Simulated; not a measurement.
**A bilayer of two MgCl₂ sheets: a line through an energy map**

Aim: follow the energy of a bilayer of two MgCl₂ sheets (6 atoms in the cell) along one coordinate, distance between the facing planes of atoms, with the other held at slide of the upper layer along the long diagonal of the hexagonal surface cell, from Cl4 above Cl3 = 2.09 Å.

Computed with an electronic-structure code (DFT PBE+D3(BJ), scalar-relativistic, plane waves, PAW, unless a step's input says otherwise).

23 further runs of the same task are left out: 23 set aside as unsound or not needed.

## Step 1: The starting structure

It takes space group P-3m1 (No. 164, trigonal). The conventional cell has a = 3.625 Å, b = 3.625 Å, c = 23.030 Å, α = 90.00°, β = 90.00°, γ = 120.00°. Around Cl (site symmetry 3m) lie 3 Mg at 2.51 Å. Around Mg (site symmetry 3m) lie 6 Cl at 2.51 Å.

Coordinates:

```cif
data_structure
_symmetry_space_group_name_H-M 'P-3m1'
_symmetry_Int_Tables_number 164
_cell_length_a 3.6250
_cell_length_b 3.6250
_cell_length_c 23.0297
_cell_angle_alpha 90.000
_cell_angle_beta 90.000
_cell_angle_gamma 120.000
_cell_volume 262.08
loop_
_atom_site_label
_atom_site_type_symbol
_atom_site_symmetry_multiplicity
_atom_site_Wyckoff_symbol
_atom_site_fract_x
_atom_site_fract_y
_atom_site_fract_z
_atom_site_occupancy
Cl1 Cl 2 d 0.66667 0.33333 0.81307 1
Mg1 Mg 2 c 0.00000 0.00000 0.87310 1
Cl2 Cl 2 d 0.33333 0.66667 0.93313 1
```

This is the geometry of the first run shown, built on a cell relaxed beforehand with the same method.

## Step 2: Plan of the line

Atoms count from 1 in the order of the input.

The upper layer of a bilayer is slid along a line and lifted, both layers rigid.

First coordinate, slide of the upper layer along the long diagonal of the hexagonal surface cell, from Cl4 above Cl3: 9 values from 0.00 to 5.58 Å, periodic. Second coordinate, distance between the facing planes of atoms: 6 values from 2.81 to 4.61 Å.

Nothing else is relaxed. Energies count from the two layers apart. Points are written as (first, second).

## Step 3: The run at (2.09 Å, 3.08 Å)

A dipole layer in the vacuum cancels the field that periodic copies would set up if the slab's two faces differ.

Contents of input.yaml:

```yaml
crystal:
  lattice:
    - [3.6250037748, 0.0, 0.0]
    - [-1.8125018874, 3.1393453578, 0.0]
    - [0.0, 0.0, 23.0297304978]
  atoms:
    - { symbol: Cl, position: [0.6666666667, 0.3333333333, 0.1953995945] }
    - { symbol: Mg, position: [0.0, 0.0, 0.2554277665] }
    - { symbol: Cl, position: [0.3333333333, 0.6666666667, 0.3154559386] }
    - { symbol: Cl, position: [0.6666666667, 0.3333333333, 0.4491961054] }
    - { symbol: Mg, position: [0.0, 0.0, 0.5092242775] }
    - { symbol: Cl, position: [0.3333333333, 0.6666666667, 0.5692524495] }
basis:
  ecutwfc: 420
kpoints:
  mp_grid: { grid: [9, 9, 1] }
hamiltonian:
  xc: pbe
  dispersion: d3bj
scf:
  occupations: { method: gaussian, width: 0.05 }
output:
  forces: true
  eigenvalues: true
efield:
  axis: 3
  dipole_correction: true
  ramp_width: 0.04
```

Started as:

```sh
dft run input.yaml --threads 1 --pin off --max-ram 3072MiB --backend cpu --events-out ev --progress --plain --runs-dir out
```

Standard output:

```text
Warning: RAYON_NUM_THREADS=1 ignored (pool sized by the plan → 1); use --threads N
Engine: dft, aarch64-unknown-linux-gnu
Pseudopotentials: kind: paw
Pseudopotential: Cl, paw, valence charge 7, recommended cutoff 420 eV (normal), Cl.paw
Pseudopotential: Mg, paw, valence charge 10, recommended cutoff 420 eV (normal), Mg.paw
Functional definition: PBE
  parameter kappa = 0.804
  parameter beta = 0.06672455060314922
  exchange = pbe_x(kappa = kappa, mu = beta*pi^2/3)
  correlation = pbe_c(beta = beta)
Crystal: 6 atoms, lattice volume = 262.082 Å³
Basis set: ecut = 420 eV, 5033 PW (Γ), exchange–correlation on 50×50×320 points (8 copies of the dense FFT grid, shifted against one another)
Bands: 30, of which v1, the nominal top of the filled ones, is band 24 counted from 1 (23 counted from 0)
Symmetry: 6 space group operations
k-points: 12 of 81 (time reversal used)
Non-local potential: Cl, projectors of the file, l = 0: 2, l = 1: 2, l = 2: 2
Non-local potential: Mg, projectors of the file, l = 0: 3, l = 1: 2, l = 2: 1
PAW form: soft (Blöchl's): semilocal exchange-correlation on the pseudo side does not see the compensation charge
PAW one-centre angular grid: Cl, 110 points (default); XC on 64 Gauss nodes
PAW one-centre angular grid: Mg, 110 points (default); XC on 64 Gauss nodes
Initial density: superposition of atomic densities (neutral atoms: chi_scale 0, normalization atom), corrected by the library's trained network
Initial wavefunctions: pseudopotential atomic-orbital guess
Functional: x = pbe(κ = 0.804, μ = 0.2195149727645171), c = pbe(β = 0.06672455060314922)
SCF iter   1: F=—  HF=-8177.952661 eV  |F-HF|=—  |Δ(HF+E_count)|=         —  Δρ=5.26e-4  dr2=2.36e-3  ethr=1.77e-3  p=0.000 e·Å  D=4.66e-7 V/Å  ΔV_dip=-0.00 eV  dr2_dipole=8.02e-8  V_vac-E_F(+/−)=5.17/5.17 eV  ⟨swp⟩=11.3  Hψ=2203  notcnv=0
efield: sawtooth ramp at fractional position 0.8623 (placed from the atoms, in the widest stretch of the axis that holds none; the zero of the levels goes with the place), width 0.0400; the density the first Hamiltonian is built on has a dipole p = 0.000 e·Å; the dipole correction subtracts the counter field D = 4.66e-7 V/Å, which shifts the + side's vacuum level by -0.00 eV against the − side's; the planar-averaged density in the ramp window peaks in size at 4.1e-6 e/Å³
preconditioner: auto → Resta (q_TF=auto, 2.056 Å⁻¹)  ε∞=2.1  [insulator: Δε(μ)=5.882 eV  Ē_g=12.429 eV  σ=0.050 eV  W_gap=1.00  n_scr=32 (ndim 8)  ℏωp=13.0 eV  f_vac=0.498  D(μ)=0.00/eV (n_scr^D=0)  ε∞_Penn≈2.1  vacuum switching on, ρ_ref=1.1e-2 e/Å³]
SCF iter   2: F=—  HF=-8177.955008 eV  |F-HF|=—  |Δ(HF+E_count)|=   2.35e-3  Δρ=3.75e-4  dr2=5.74e-4  ethr=4.91e-6  p=-0.000 e·Å  D=-8.14e-5 V/Å  ΔV_dip=0.00 eV  dr2_dipole=5.93e-8  V_vac-E_F(+/−)=5.23/5.23 eV  ⟨swp⟩=2.8  Hψ=764  notcnv=0  defer=13
SCF iter   3: F=—  HF=-8177.954892 eV  |F-HF|=—  |Δ(HF+E_count)|=   1.16e-4  Δρ=1.74e-4  dr2=8.68e-5  ethr=1.20e-6  p=-0.000 e·Å  D=-2.79e-5 V/Å  ΔV_dip=0.00 eV  dr2_dipole=4.46e-9  V_vac-E_F(+/−)=5.23/5.23 eV  ⟨swp⟩=2.0  Hψ=472  notcnv=0  defer=13
SCF iter   4: F=—  HF=-8177.954984 eV  |F-HF|=—  |Δ(HF+E_count)|=   9.24e-5  Δρ=4.23e-5  dr2=8.83e-6  ethr=1.81e-7  p=0.000 e·Å  D=5.73e-8 V/Å  ΔV_dip=-0.00 eV  dr2_dipole=1.19e-11  V_vac-E_F(+/−)=5.23/5.23 eV  ⟨swp⟩=2.1  Hψ=535  notcnv=0  defer=13
SCF iter   5: F=—  HF=-8177.954984 eV  |F-HF|=—  |Δ(HF+E_count)|=   1.13e-8  Δρ=7.01e-6  dr2=2.87e-7  ethr=1.84e-8  p=0.000 e·Å  D=1.34e-5 V/Å  ΔV_dip=-0.00 eV  dr2_dipole=2.39e-9  V_vac-E_F(+/−)=5.23/5.23 eV  ⟨swp⟩=2.0  Hψ=488  notcnv=0  defer=14
SCF iter   6: F=-8177.954984 eV  HF=-8177.954984 eV  |F-HF|=1.88e-8  |Δ(HF+E_count)|=   1.74e-8  Δρ=2.43e-6  dr2=3.29e-8  ethr=2.08e-10  p=-0.000 e·Å  D=-5.93e-6 V/Å  ΔV_dip=0.00 eV  dr2_dipole=5.66e-10  V_vac-E_F(+/−)=5.23/5.23 eV  ⟨swp⟩=13.2  Hψ=1964  notcnv=0
SCF 1 converged in 6 iterations: F = -8177.954984 eV  dr2 = 3.29e-8
SCF converged after 6 iterations
Free energy (F): -8177.954984 eV
Harris-Foulkes:  -8177.954984 eV  (|F-HF|=1.88e-8)
Internal energy: -8177.954984 eV  (E = F + TS)
E sigma→0 (E₀):  -8177.954984 eV
Fermi energy:    -0.059563 eV
Dipole field:    D = 0.000022 V/Å  (p = 0.000032 e·Å, saw-weighted, corrected)
Work function:   Φ+ = 5.2332 eV   Φ− = 5.2337 eV
Levels:          The Fermi level and band energies are counted from a zero that moves with the ramp; work functions are not
--- Per-component energies (eV) ---
  E_band       = -1053.839327
  E_kinetic    = 800.562458
  E_local      = -24254.030883  (includes V_loc(G=0)·N_el)
  E_nonlocal   = 304.181802
  E_hartree    = 11353.218491
  E_xc         = -488.894566
  E_vxc        = -566.078410  (∫ρ·V_xc dr)
  E_paw        = -3222.763415  (= ΣΔE_a)
  E_vpaw       = -44.927790  (= ΣTr[D̂ρ^β])
  E_aug_tail   = 0.000359  (compensation charges beyond the density's cutoff)
  E_efield     = 0.000000  (sawtooth field / dipole correction)
  E_vefield    = 0.000000  (∫n·V_field dr)
  E_ewald      = 7330.958017
  E_disp       = -1.187248  (pairwise vdW)
  E_smearing   = -0.000000  (= −TS)
  E_closure    = 0.000000  (closes the sum)
  Σ components = -8177.954984   (vs F -8177.954984, Δ=0.00e0)
--- Forces (eV/Å), atoms counted from 1 ---
  atom   1  Cl    -0.00000000    -0.00000000     0.00796866
  atom   2  Mg     0.00000000     0.00000000     0.02470136
  atom   3  Cl     0.00000000     0.00000000    -0.04550372
  atom   4  Cl    -0.00000000    -0.00000000     0.04545628
  atom   5  Mg    -0.00000000    -0.00000000    -0.02462930
  atom   6  Cl     0.00000000     0.00000000    -0.00801192
  max |Σ_I F_I| component: 1.86e-5 eV/Å
--- Band table (eV; the first three rows and the last of 12) ---
  k-point 0: bands = ["-76.3608", "-76.3607", "-43.1168", "-43.1167", "-43.1124", "-43.1124", "-43.1123", "-43.1123", "-16.5965", "-16.5215", "-15.9333", "-15.8414", "-5.8383", "-5.4384", "-3.6544", "-3.4555", "-3.4555", "-3.4173", "-3.4173", "-3.0891", "-3.0891", "-3.0632", "-3.0516", "-3.0516", "2.8819", "3.3693", "4.2460", "4.2885", "4.9354", "5.1514"]
  k-point 1: bands = ["-76.3607", "-76.3607", "-43.1166", "-43.1166", "-43.1131", "-43.1130", "-43.1125", "-43.1125", "-16.5296", "-16.4572", "-15.8992", "-15.8121", "-5.7650", "-5.4130", "-3.9956", "-3.8442", "-3.5562", "-3.5100", "-3.4922", "-3.3895", "-3.3185", "-3.1319", "-3.0839", "-3.0018", "3.3274", "3.7333", "4.6477", "4.7211", "5.1259", "5.2949"]
  k-point 2: bands = ["-76.3607", "-76.3606", "-43.1163", "-43.1163", "-43.1150", "-43.1149", "-43.1130", "-43.1129", "-16.3478", "-16.2838", "-15.8147", "-15.7418", "-5.6127", "-5.4384", "-4.7633", "-4.6038", "-4.0777", "-3.8921", "-3.7784", "-3.7189", "-3.3520", "-3.2502", "-3.1833", "-3.0612", "4.1721", "4.3380", "5.0579", "5.1330", "5.6232", "5.7991"]
  k-point 11: bands = ["-76.3605", "-76.3604", "-43.1168", "-43.1168", "-43.1167", "-43.1167", "-43.1156", "-43.1155", "-15.7193", "-15.7193", "-15.7061", "-15.7060", "-5.7709", "-5.6702", "-5.3766", "-5.3765", "-5.1953", "-5.1952", "-4.6548", "-4.5068", "-3.6889", "-3.6889", "-3.4231", "-3.4231", "4.7138", "5.0609", "6.1948", "6.1949", "6.6502", "6.6502"]
```

It took 8.9 s on 1 thread of Arm Neoverse V1, shared host; peak memory 0.39 GiB.

Read from this run: gap on the mesh 5.88 eV; ionisation potential 8.18 eV; electron affinity 2.29 eV.

On the map this point reads −187 mJ/m².

## Step 4: Point (2.09 Å, 3.33 Å)

input.yaml, as its differences from that of step 3:

```diff
@@ -9,5 +9,5 @@
     - { symbol: Cl, position: [0.3333333333, 0.6666666667, 0.3154559386] }
-    - { symbol: Cl, position: [0.6666666667, 0.3333333333, 0.4491961054] }
-    - { symbol: Mg, position: [0.0, 0.0, 0.5092242775] }
-    - { symbol: Cl, position: [0.3333333333, 0.6666666667, 0.5692524495] }
+    - { symbol: Cl, position: [0.6666666667, 0.3333333333, 0.4600516385] }
+    - { symbol: Mg, position: [0.0, 0.0, 0.5200798105] }
+    - { symbol: Cl, position: [0.3333333333, 0.6666666667, 0.5801079826] }
 basis:
@@ -24,2 +24,6 @@
   eigenvalues: true
+  write_density: true
+  write_potential: true
+  elf: true
+  volumetric_format: npy
 efield:
```

Started as:

```sh
dft run input.yaml --threads 1 --pin off --max-ram 3072MiB --backend cpu --events-out ev --progress --plain --runs-dir out
```

Standard output:

```text
Warning: RAYON_NUM_THREADS=1 ignored (pool sized by the plan → 1); use --threads N
[... 9 set-up lines as earlier in the session ...]
Crystal: 6 atoms, lattice volume = 262.082 Å³
Basis set: ecut = 420 eV, 5033 PW (Γ), exchange–correlation on 50×50×320 points (8 copies of the dense FFT grid, shifted against one another)
Bands: 30, of which v1, the nominal top of the filled ones, is band 24 counted from 1 (23 counted from 0)
[... 1 set-up line as earlier in the session ...]
k-points: 12 of 81 (time reversal used)
[... 8 set-up lines as earlier in the session ...]
SCF iter   1: F=—  HF=-8177.947011 eV  |F-HF|=—  |Δ(HF+E_count)|=         —  Δρ=5.99e-4  dr2=3.41e-3  ethr=1.77e-3  p=-0.000 e·Å  D=-2.22e-7 V/Å  ΔV_dip=0.00 eV  dr2_dipole=7.60e-8  V_vac-E_F(+/−)=5.19/5.19 eV  ⟨swp⟩=11.1  Hψ=2162  notcnv=0
efield: sawtooth ramp at fractional position 0.8678 (placed from the atoms, in the widest stretch of the axis that holds none; the zero of the levels goes with the place), width 0.0400; the density the first Hamiltonian is built on has a dipole p = -0.000 e·Å; the dipole correction subtracts the counter field D = -2.22e-7 V/Å, which shifts the + side's vacuum level by +0.00 eV against the − side's; the planar-averaged density in the ramp window peaks in size at 3.0e-6 e/Å³
preconditioner: auto → Resta (q_TF=auto, 2.056 Å⁻¹)  ε∞=2.1  [insulator: Δε(μ)=5.929 eV  Ē_g=12.425 eV  σ=0.050 eV  W_gap=1.00  n_scr=32 (ndim 8)  ℏωp=13.0 eV  f_vac=0.491  D(μ)=0.00/eV (n_scr^D=0)  ε∞_Penn≈2.1  vacuum switching on, ρ_ref=1.1e-2 e/Å³]
SCF iter   2: F=—  HF=-8177.950602 eV  |F-HF|=—  |Δ(HF+E_count)|=   3.59e-3  Δρ=4.43e-4  dr2=7.98e-4  ethr=7.11e-6  p=-0.000 e·Å  D=-8.01e-5 V/Å  ΔV_dip=0.00 eV  dr2_dipole=4.82e-8  V_vac-E_F(+/−)=5.25/5.25 eV  ⟨swp⟩=3.0  Hψ=758  notcnv=0  defer=15
SCF iter   3: F=—  HF=-8177.950437 eV  |F-HF|=—  |Δ(HF+E_count)|=   1.66e-4  Δρ=2.05e-4  dr2=1.24e-4  ethr=1.66e-6  p=-0.000 e·Å  D=-3.33e-5 V/Å  ΔV_dip=0.00 eV  dr2_dipole=5.49e-9  V_vac-E_F(+/−)=5.25/5.25 eV  ⟨swp⟩=2.0  Hψ=471  notcnv=0  defer=15
SCF iter   4: F=—  HF=-8177.950523 eV  |F-HF|=—  |Δ(HF+E_count)|=   8.59e-5  Δρ=5.35e-5  dr2=1.63e-5  ethr=2.58e-7  p=0.000 e·Å  D=2.93e-6 V/Å  ΔV_dip=-0.00 eV  dr2_dipole=2.72e-11  V_vac-E_F(+/−)=5.26/5.26 eV  ⟨swp⟩=2.1  Hψ=544  notcnv=0  defer=15
SCF iter   5: F=—  HF=-8177.950546 eV  |F-HF|=—  |Δ(HF+E_count)|=   2.34e-5  Δρ=1.06e-5  dr2=8.62e-7  ethr=3.39e-8  p=0.000 e·Å  D=9.68e-6 V/Å  ΔV_dip=-0.00 eV  dr2_dipole=1.30e-9  V_vac-E_F(+/−)=5.26/5.26 eV  ⟨swp⟩=2.0  Hψ=487  notcnv=0  defer=16
SCF iter   6: F=—  HF=-8177.950546 eV  |F-HF|=—  |Δ(HF+E_count)|=   8.82e-8  Δρ=4.97e-6  dr2=1.89e-7  ethr=1.80e-9  p=-0.000 e·Å  D=-3.59e-6 V/Å  ΔV_dip=0.00 eV  dr2_dipole=2.11e-10  V_vac-E_F(+/−)=5.26/5.26 eV  ⟨swp⟩=2.0  Hψ=481  notcnv=0  defer=16
SCF iter   7: F=-8177.950546 eV  HF=-8177.950546 eV  |F-HF|=1.92e-8  |Δ(HF+E_count)|=   4.09e-8  Δρ=1.88e-6  dr2=2.61e-8  ethr=2.08e-10  p=0.000 e·Å  D=2.52e-6 V/Å  ΔV_dip=-0.00 eV  dr2_dipole=8.25e-11  V_vac-E_F(+/−)=5.26/5.26 eV  ⟨swp⟩=18.1  Hψ=2911  notcnv=0
SCF 1 converged in 7 iterations: F = -8177.950546 eV  dr2 = 2.61e-8
SCF converged after 7 iterations
Free energy (F): -8177.950546 eV
Harris-Foulkes:  -8177.950546 eV  (|F-HF|=1.92e-8)
Internal energy: -8177.950546 eV  (E = F + TS)
E sigma→0 (E₀):  -8177.950546 eV
Fermi energy:    -0.092410 eV
Dipole field:    D = -0.000008 V/Å  (p = -0.000012 e·Å, saw-weighted, corrected)
Work function:   Φ+ = 5.2646 eV   Φ− = 5.2644 eV
Levels:          The Fermi level and band energies are counted from a zero that moves with the ramp; work functions are not
--- Per-component energies (eV) ---
  E_band       = -1053.787841
  E_kinetic    = 800.405435
  E_local      = -23152.494450  (includes V_loc(G=0)·N_el)
  E_nonlocal   = 304.168992
  E_hartree    = 10802.511748
  E_xc         = -488.819043
  E_vxc        = -565.970701  (∫ρ·V_xc dr)
  E_paw        = -3222.766500  (= ΣΔE_a)
  E_vpaw       = -44.934576  (= ΣTr[D̂ρ^β])
  E_aug_tail   = 0.000359  (compensation charges beyond the density's cutoff)
  E_efield     = 0.000000  (sawtooth field / dipole correction)
  E_vefield    = 0.000000  (∫n·V_field dr)
  E_ewald      = 6780.203161
  E_disp       = -1.160248  (pairwise vdW)
  E_smearing   = -0.000000  (= −TS)
  E_closure    = 0.000000  (closes the sum)
  Σ components = -8177.950546   (vs F -8177.950546, Δ=0.00e0)
--- Forces (eV/Å), atoms counted from 1 ---
  atom   1  Cl    -0.00000000    -0.00000000     0.00662176
  atom   2  Mg     0.00000000     0.00000000     0.02413310
  atom   3  Cl     0.00000000     0.00000000     0.00983852
  atom   4  Cl    -0.00000000    -0.00000000    -0.00982246
  atom   5  Mg    -0.00000000    -0.00000000    -0.02415807
  atom   6  Cl     0.00000000     0.00000000    -0.00660673
  max |Σ_I F_I| component: 6.13e-6 eV/Å
--- Band table (eV; the first three rows and the last of 12) ---
  k-point 0: bands = ["-76.3614", "-76.3614", "-43.1173", "-43.1173", "-43.1131", "-43.1131", "-43.1131", "-43.1131", "-16.5775", "-16.5335", "-15.9147", "-15.8589", "-5.7750", "-5.4821", "-3.6017", "-3.4445", "-3.4445", "-3.4232", "-3.4232", "-3.1468", "-3.0800", "-3.0800", "-3.0582", "-3.0582", "2.8731", "3.3246", "4.2281", "4.2935", "4.9274", "5.1556"]
  k-point 1: bands = ["-76.3614", "-76.3614", "-43.1172", "-43.1172", "-43.1138", "-43.1138", "-43.1133", "-43.1132", "-16.5112", "-16.4687", "-15.8816", "-15.8287", "-5.7069", "-5.4484", "-3.9681", "-3.8515", "-3.5435", "-3.5172", "-3.4689", "-3.3791", "-3.3247", "-3.1210", "-3.0925", "-3.0747", "3.3137", "3.7015", "4.6289", "4.7262", "5.1177", "5.3001"]
  k-point 2: bands = ["-76.3613", "-76.3613", "-43.1169", "-43.1169", "-43.1157", "-43.1157", "-43.1137", "-43.1137", "-16.3313", "-16.2939", "-15.7998", "-15.7555", "-5.5754", "-5.4453", "-4.7365", "-4.6217", "-4.0512", "-3.9077", "-3.7627", "-3.7283", "-3.3428", "-3.2360", "-3.1958", "-3.1164", "4.1589", "4.3365", "5.0367", "5.1317", "5.6113", "5.7875"]
  k-point 11: bands = ["-76.3611", "-76.3611", "-43.1175", "-43.1175", "-43.1175", "-43.1175", "-43.1162", "-43.1161", "-15.7143", "-15.7143", "-15.7077", "-15.7077", "-5.7474", "-5.6852", "-5.3367", "-5.3367", "-5.2196", "-5.2196", "-4.6270", "-4.5322", "-3.6479", "-3.6479", "-3.4674", "-3.4674", "4.7549", "5.0284", "6.2054", "6.2054", "6.6307", "6.6307"]
```

Run time: 10 s. Hardware: 1 thread of Arm Neoverse V1, shared host; peak memory 0.4 GiB.

This gives gap on the mesh 5.93 eV; ionisation potential 8.23 eV; electron affinity 2.30 eV.

Plane-averaged electrostatic potential energy of an electron across the slab, counted from the valence-band top:

(z (Å), V (eV)): (0.00, 8.23), (0.29, 8.23), (0.86, 8.23), (1.15, 8.23), (1.44, 8.23), (2.02, 8.22), (2.30, 8.21), (2.88, 8.07), (3.17, 7.79), (3.45, 7.06), (4.03, 0.80), (4.32, -2.60), (4.61, -3.73), (5.18, -0.93), (5.47, -2.39), (6.05, -5.13), (6.33, -1.98), (6.62, -1.07), (7.20, -3.73), (7.48, -2.28), (7.77, 1.36), (8.35, 7.17), (8.64, 7.78), (8.92, 7.93), (9.50, 7.21), (9.79, 5.49), (10.36, -2.17), (10.65, -3.72), (10.94, -2.98), (11.51, -1.86), (11.80, -5.03), (12.09, -5.47), (12.67, -0.90), (12.95, -2.60), (13.24, -3.72), (13.82, 0.63), (14.11, 4.83), (14.68, 7.77), (14.97, 8.06), (15.26, 8.17), (15.83, 8.22), (16.12, 8.23), (16.41, 8.23), (16.98, 8.23), (17.27, 8.23), (17.85, 8.23), (18.14, 8.23), (18.42, 8.23), (19.00, 8.23), (19.29, 8.23)

Density in a lattice plane of the grid's cell (edges 3.63 and 23.03 Å, at 0.000 of the third edge), which holds Mg.

Ten even steps from '0' (0.00 e/Å³) to '9' (28.09 e/Å³):
```
000000
000000
000000
000000
000000
000000
000000
000000
000000
200000
000000
000000
000000
000000
900000
000000
000000
000000
000000
000000
```
Columns run along the first of these edges and rows up along the second, over one cell in 6 and 20 even steps from the bottom left corner. Atoms in the plane (fractional): Mg at (0.00, 0.26), Mg at (0.00, 0.52).

ELF in the same plane.

Ten even steps from '0' (0.00) to '9' (0.79):
```
000000
000000
000000
000000
000000
000000
001210
018981
306760
513431
028982
000000
005850
018981
240104
029992
004640
000000
000000
000000
```
Columns run along the first of these edges and rows up along the second, over one cell in 6 and 20 even steps from the bottom left corner. Atoms in the plane (fractional): Mg at (0.00, 0.26), Mg at (0.00, 0.52).

Both are smooth fields of the valence electrons: close to the nuclei they are not physical.

Outside the cores ELF peaks at 0.90 in the shell around Cl, 0.7 Å from Cl; 0.90 beside Cl, off the lines to its neighbours, 0.9 Å from Cl.

Energy on the map's scale: −181 mJ/m².

(Continued in part 2 of 2.)
